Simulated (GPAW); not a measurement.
Runs of GPAW 26.7.0 on Pt. It takes space group Fm-3m (No. 225, cubic). The conventional cell has a = 3.922 Å, b = 3.922 Å, c = 3.922 Å, α = 90.00°, β = 90.00°, γ = 90.00°. Pt (site symmetry m-3m) has 12 Pt at 2.77 Å as nearest neighbours. 

| task | level | potentials or basis | U | cell | k mesh | optimizer | fmax | max steps | convergence | gap on the mesh (eV) | pressure (GPa) | V0 of scaled cells (Å³/atom) | relaxed volume (Å³/atom) | B0 (GPa) |
| --- | --- | --- | --- | --- | --- | --- | --- | --- | --- | --- | --- | --- | --- | --- |
| single point | PBEsol+U | PAW data sets generated in the run's folder for this functional, pw | Pt d U = 2 eV | as given | 12 × 12 × 12 | - | - | - | - | none | -4.6 | - | - | - |
| equation of state | PBE | PAW data sets generated in the run's folder for this functional, pw | - | as given | 9 × 9 × 9 | - | - | - | - | - | - | 15.60 | - | (b) |
| relaxation of cell and atoms | PBEsol+D3(BJ)+ATM | PAW data sets generated in the run's folder for this functional, pw | - | relaxed | 12 × 12 × 12 | BFGS | 0.02 eV/Å | 60 | density=1e-05 forces=0.0001 | none | 0.0 | - | 14.74 | - |
| equation of state | LDA | the program's PAW data sets (release 1.2.1) made for this functional, pw | - | as given | 9 × 9 × 9 | - | - | - | - | - | - | (c) | - | 304 |
| relaxation of cell and atoms | PBEsol+D3(BJ) | PAW data sets generated in the run's folder for this functional, pw | - | relaxed | 12 × 12 × 12 | BFGS | 0.02 eV/Å | 60 | density=1e-05 forces=0.0001 | none | -0.1 | - | 14.62 | - |
| single point | PBEsol+U | PAW data sets generated in the run's folder for this functional, pw | Pt d U = 5 eV | as given | 12 × 12 × 12 | - | - | - | - | none | -9.6 | - | - | - |
| relaxation of cell and atoms | PBEsol+D3 | PAW data sets generated in the run's folder for this functional, pw | - | relaxed | 12 × 12 × 12 | BFGS | 0.02 eV/Å | 60 | density=1e-05 forces=0.0001 | none | -0.1 | - | 14.62 | - |
| relaxation of cell and atoms | PBEsol | PAW data sets generated in the run's folder for this functional, pw | - | relaxed | 12 × 12 × 12 | BFGS | 0.02 eV/Å | 60 | density=1e-05 forces=0.0001 | none | 0.1 | - | 15.02 | - |
| single point | PBEsol+U | PAW data sets generated in the run's folder for this functional, pw | Pt d U = 8 eV | as given | 12 × 12 × 12 | - | - | - | - | none | (a) | - | - | - |
| single point | PBEsol+U | PAW data sets generated in the run's folder for this functional, pw | Pt d U = 6 eV | as given | 12 × 12 × 12 | - | - | - | - | none | (d) | - | - | - |
| single point | PBEsol+U | PAW data sets generated in the run's folder for this functional, pw | Pt d U = 1 eV | as given | 12 × 12 × 12 | - | - | - | - | none | -2.9 | - | - | - |
| single point | PBEsol | PAW data sets generated in the run's folder for this functional, pw | - | as given | 12 × 12 × 12 | - | - | - | - | none | -0.9 | - | - | - |

Alike in all rows: no spin polarisation; cutoff (eV) 600; smearing fermi-dirac 0.05 eV.

Question: Fill in the values left out.

Answer: (a) -13.3; (b) 247; (c) 14.68; (d) -10.7.

Caveats: U without spin polarisation on a metal has little footing (some runs); the U is typed as a test and isn't derived for this compound (some runs); the real-space grid changes only in steps as the cell moves (some runs); pairwise dispersion overbinds metals, which lowers pressure and volume (some runs).

A k mesh can miss the band edges, and the runs leave out spin-orbit coupling on Pt.

A gap of «none» marks a metal or a gap under the smearing width.

Run times: 12 timed runs behind this took 16 to 43 s of wall time each (median 18 s), on one thread of Arm Neoverse V1 or Arm Neoverse V2. Among them: PBEsol single point, 16 s; PBEsol+U single point (5 runs), 16 to 18 s each; PBEsol cell relaxation, 19 s; PBEsol+D3(BJ) cell relaxation, 27 s; LDA equation of state, 36 s; PBE equation of state, 43 s. This isn't a like-for-like benchmark. The hosts were shared with other jobs, which can slow a run.
